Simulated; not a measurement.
**MgB2H8: field gradients at two levels of theory**

Cell: a Materials Project structure (computed, not necessarily an observed phase), taken as it stands.

Space group I-4m2 (No. 119); a = 8.2433, c = 10.0553 Å.

| site | Wyckoff | site symmetry | x | y | z |
| --- | --- | --- | --- | --- | --- |
| Mg1 | 2d | -4m2 | 0.5000 | 0.0000 | 0.2500 |
| Mg2 | 2a | -4m2 | 0.0000 | 0.0000 | 0.0000 |
| B | 8i | .m. | 0.5000 | 0.2694 | 0.3495 |
| H7 | 8i | .m. | 0.5000 | 0.2513 | 0.2286 |
| H11 | 8i | .m. | 0.5000 | 0.8572 | 0.4150 |
| H15 | 16j | 1 | 0.1255 | 0.8415 | 0.8767 |

One atom of each set is listed; the run and its k-mesh use a cell of 22 atoms with edges of 7.70, 7.70, 7.70 Å.

First run. All values are calculated (DFT, PBE, plane waves and PAW, scalar-relativistic, 420 eV cutoff, Γ-centred 5×5×5 k-points, Fermi–Dirac smearing 0.02 eV), not measured.

```csv
site,V_zz (10²¹ V/m²),η
Mg1,0.56,0.00
Mg2,-0.62,0.00
B,0.31,0.46
H7,1.71,0.21
H11,1.62,0.25
H15,1.71,0.20
```

Second run. The same atoms and settings, except that the functional is r2SCAN and the cutoff is 500 eV.

**Question.** What does the second run give?

**Answer.** 

| site | V_zz | η | change of V_zz |
| --- | --- | --- | --- |
| Mg1 | 0.56 | 0.00 | 0.00 |
| Mg2 | -0.64 | 0.00 | -0.02 |
| B | 0.28 | 0.49 | -0.03 |
| H7 | 1.71 | 0.22 | 0.00 |
| H11 | 1.62 | 0.25 | 0.00 |
| H15 | 1.71 | 0.21 | 0.00 |

The largest change of V_zz is on B, from 0.31 to 0.28. In per cent, |V_zz| changes by 0 to +2 on Mg, 0 on H (all sites that start above 0.5).

The lattice is static: at room temperature BH₄ may turn and average the couplings of its hydrogen.

Run times: of two timed runs behind this (inputs of 22 atoms), the shorter took 34 s of wall time and the longer 64 s, on one thread of Arm Neoverse V2. Launch command: `dft run input.yaml --threads 1 --pin off --max-ram 2560MiB --backend cpu --events-out ev --progress --plain --runs-dir out`. The hosts were shared, and the program was a development build.
